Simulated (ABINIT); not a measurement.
# TaW (Cmmm) in ABINIT: equation of state

How stiff is TaW in PBEsol, and what volume does it want? The cell is scaled to several volumes.

Everything below comes from runs of ABINIT 10.8.3 (patched build). Logs are shortened: lines on timing, memory, paths and dates and some standing lists are left out, and cuts for length are marked. The log counts tension as positive stress, the text compression.

## (1) The structure

It takes space group Cmmm (No. 65, orthorhombic). The conventional cell has a = 3.228 Å, b = 4.614 Å, c = 4.521 Å, α = 90.00°, β = 90.00°, γ = 90.00°. W (site symmetry mmm) is surrounded by 4 Ta at 2.78 Å and 4 W at 2.82 Å. Around Ta (site symmetry mmm) lie 4 W at 2.78 Å and 4 Ta at 2.82 Å.

The cell comes from a database or a generator and needn't be the stable form of this composition.

## (2) Equation of state, PBEsol

File run.abi:

```
# Datasets: one volume each
ndtset 7
getwfk -1
scalecart1 3*0.9795861087
scalecart2 3*0.9864848297
scalecart3 3*0.9932883884
scalecart4 3*1.0000000000
scalecart5 3*1.0066227096
scalecart6 3*1.0131594038
scalecart7 3*1.0196128224

# Pseudopotentials
pp_dirpath "./"
pseudos "W.upf, Ta.upf"

# Structure
acell 3*1.0
rprim
     3.0502613430    -4.3596463575     0.0000000000
     3.0502613430     4.3596463575     0.0000000000
     0.0000000000     0.0000000000     8.5442046952
ntypat 2
znucl 74 73
natom 2
typat 1 2
xred
     0.5000000000     0.5000000000     0.5000000000
     0.0000000000     0.0000000000     0.0000000000
chkprim 0
chksymtnons 0
tolsym 1.0e-6

# Plane-wave basis
ecut 1006.821291 eV

# k points
kptopt 1
ngkpt 10 10 6
nshiftk 1
shiftk 0.0 0.0 0.0

# Exchange and correlation
ixc -116133

# Bands and occupations
nband 18
occopt 3
tsmear 0.05 eV

# SCF cycle
nstep 100
tolvrs 1.0e-10

# Output
iomode 3
prtwf 1
prtden 0
prteig 0
prtebands 0
```

Potentials or basis: PseudoDojo NC SR PBEsol v0.4.1 standard.

Command:

```console
abinit run.abi > log 2>&1
```

run.abo:

```text
.Version 10.8.3 of ABINIT
 DATASET    1 : space group Cm m m (# 65); Bravais oC (1-face-center ortho.)
================================================================================
 Values of the parameters that define the memory need for DATASET  1.
     intxc =       0    ionmov =       0      iscf =       7    lmnmax =       8
     lnmax =       8     mgfft =      48  mpssoang =       4    mqgrid =    3001
     natom =       2  nloc_mem =       1    nspden =       1   nspinor =       1
    nsppol =       1      nsym =       8    n1xccc =    2501    ntypat =       2
    occopt =       3   xclevel =       2
       mpw =        2316          nfft =       43200          nkpt =         124
================================================================================
================================================================================
[... 61 lines left out ...]
 DATASET    7 : space group Cm m m (# 65); Bravais oC (1-face-center ortho.)
================================================================================
 Values of the parameters that define the memory need for DATASET  7.
     intxc =       0    ionmov =       0      iscf =       7    lmnmax =       8
     lnmax =       8     mgfft =      48  mpssoang =       4    mqgrid =    3001
     natom =       2  nloc_mem =       1    nspden =       1   nspinor =       1
    nsppol =       1      nsym =       8    n1xccc =    2501    ntypat =       2
    occopt =       3   xclevel =       2
       mpw =        2620          nfft =       43200          nkpt =         124
================================================================================
================================================================================

--------------------------------------------------------------------------------
------------- Echo of variables that govern the present computation ------------
--------------------------------------------------------------------------------
 -outvars: echo values of preprocessed input variables --------
            acell      1.0000000000E+00  1.0000000000E+00  1.0000000000E+00 Bohr
              amu      1.83850000E+02  1.80947900E+02
          chkprim           0
      chksymtnons           0
             ecut      3.70000000E+01 Hartree
           getwfk          -1
                       outvar_i_n : Printing only first  50 k-points.
              ixc     -116133
           jdtset        1    2    3    4    5    6    7
                       outvar_i_n : Printing only first  50 k-points.
         kptrlatt       10    0    0      0   10    0      0    0    6
          kptrlen1     5.02187054E+01
          kptrlen2     5.05723699E+01
          kptrlen3     5.09211559E+01
          kptrlen4     5.12652282E+01
          kptrlen5     5.16047429E+01
          kptrlen6     5.19398480E+01
          kptrlen7     5.22706840E+01
            natom           2
            nband          18
           ndtset           7
            ngfft          30      30      48
             nkpt         124
            nstep         100
[... 63 lines left out ...]
                       0.0000000000E+00  0.0000000000E+00  0.0000000000E+00
            znucl       74.00000   73.00000

================================================================================

 chkinp: Checking input parameters for consistency, jdtset=   1.

 chkinp: Checking input parameters for consistency, jdtset=   2.
[... 29 lines left out ...]
 getcut: wavevector=  0.0000  0.0000  0.0000  ngfft=  30  30  48
         ecut(hartree)=     37.000   => boxcut(ratio)=   2.09441

--- Pseudopotential description ------------------------------------------------
- pspini: atom type   1  psp file is ./W.upf
12 -116133 3 -1 1396                          pspcod,pspxc,lmax,lloc,mmax
     nproj     2     2     2     2

- pspini: atom type   2  psp file is ./Ta.upf
12 -116133 3 -1 1432                          pspcod,pspxc,lmax,lloc,mmax
     nproj     2     2     2     2

   8.96979861E+02                                ecore*ucvol(ha*bohr**3)
--------------------------------------------------------------------------------

================================================================================

--- !BeginCycle
iteration_state: {dtset: 1, }
solver: {iscf: 7, nstep: 100, nline: 4, wfoptalg: 0, }
tolerances: {tolvrs: 1.00E-10, }
...
[... 1019 lines left out ...]
-Cartesian components of stress tensor (GPa)         [Pressure= -1.7422E+01 GPa]
- sigma(1 1)=  1.70989478E+01  sigma(3 2)=  0.00000000E+00
- sigma(2 2)=  1.74560392E+01  sigma(3 1)=  0.00000000E+00
- sigma(3 3)=  1.77123834E+01  sigma(2 1)=  0.00000000E+00

== END DATASET(S) ==============================================================
================================================================================

 -outvars: echo values of variables after computation  --------
            acell      1.0000000000E+00  1.0000000000E+00  1.0000000000E+00 Bohr
           etotal1    -1.4091636190E+02
           etotal2    -1.4091776191E+02
           etotal3    -1.4091823842E+02
           etotal4    -1.4091788064E+02
           etotal5    -1.4091677085E+02
           etotal6    -1.4091498256E+02
           etotal7    -1.4091258164E+02
            fcart1    -0.0000000000E+00 -0.0000000000E+00 -0.0000000000E+00
                      -0.0000000000E+00 -0.0000000000E+00 -0.0000000000E+00
            fcart2    -0.0000000000E+00 -0.0000000000E+00 -0.0000000000E+00
                      -0.0000000000E+00 -0.0000000000E+00 -0.0000000000E+00
            fcart3    -0.0000000000E+00 -0.0000000000E+00 -0.0000000000E+00
                      -0.0000000000E+00 -0.0000000000E+00 -0.0000000000E+00
            fcart4    -0.0000000000E+00 -0.0000000000E+00 -0.0000000000E+00
                      -0.0000000000E+00 -0.0000000000E+00 -0.0000000000E+00
            fcart5    -0.0000000000E+00 -0.0000000000E+00 -0.0000000000E+00
                      -0.0000000000E+00 -0.0000000000E+00 -0.0000000000E+00
[... 38 lines left out ...]
                       0.0000000000E+00  0.0000000000E+00  0.0000000000E+00
           xangst1     1.5811781393E+00 -1.0955056605E-16  2.2145495357E+00
                       0.0000000000E+00  0.0000000000E+00  0.0000000000E+00
           xangst2     1.5923135635E+00  0.0000000000E+00  2.2301454687E+00
                       0.0000000000E+00  0.0000000000E+00  0.0000000000E+00
           xangst3     1.6032953834E+00 -1.0779577481E-16  2.2455262685E+00
                       0.0000000000E+00  0.0000000000E+00  0.0000000000E+00
           xangst4     1.6141287889E+00  0.0000000000E+00  2.2606992035E+00
                       0.0000000000E+00  0.0000000000E+00  0.0000000000E+00
           xangst5     1.6248186951E+00  0.0000000000E+00  2.2756711578E+00
                       0.0000000000E+00  0.0000000000E+00  0.0000000000E+00
           xangst6     1.6353697614E+00  0.0000000000E+00  2.2904486572E+00
                       0.0000000000E+00  0.0000000000E+00  0.0000000000E+00
           xangst7     1.6457864102E+00 -1.0442451928E-16  2.3050378954E+00
                       0.0000000000E+00  0.0000000000E+00  0.0000000000E+00
             xred      5.0000000000E-01  5.0000000000E-01  5.0000000000E-01
                       0.0000000000E+00  0.0000000000E+00  0.0000000000E+00
 Calculation completed.
```

Run time: 26 min. Hardware: 1 thread of Intel Xeon Platinum 8259CL at 2.50GHz (Skylake/Cascade Lake), shared host; peak memory 0.18 GiB.

Results:

```yaml
Equilibrium_volume: 16.52 Å³/atom
Bulk_modulus_at_fixed_shape_and_positions: 263 GPa
Pressure_derivative_of_the_bulk_modulus: 4.1
```

Energy against volume, from the lowest point:
| volume (Å³/atom) | energy (meV/atom) |
| --- | --- |
| 15.827 | 25.53 |
| 16.163 | 6.48 |
| 16.500 | 0.00 |
| 16.837 | 4.87 |
| 17.174 | 19.97 |
| 17.510 | 44.30 |
| 17.847 | 76.96 |

Caveat: pressures at fixed basis lie under the slope of the energies; the cell was scaled at fixed shape and fractional positions, which overstates the stiffness of a crystal with free parameters, most of all of layers and chains. The run has no spin-orbit coupling, so splittings on Ta, W are missing.
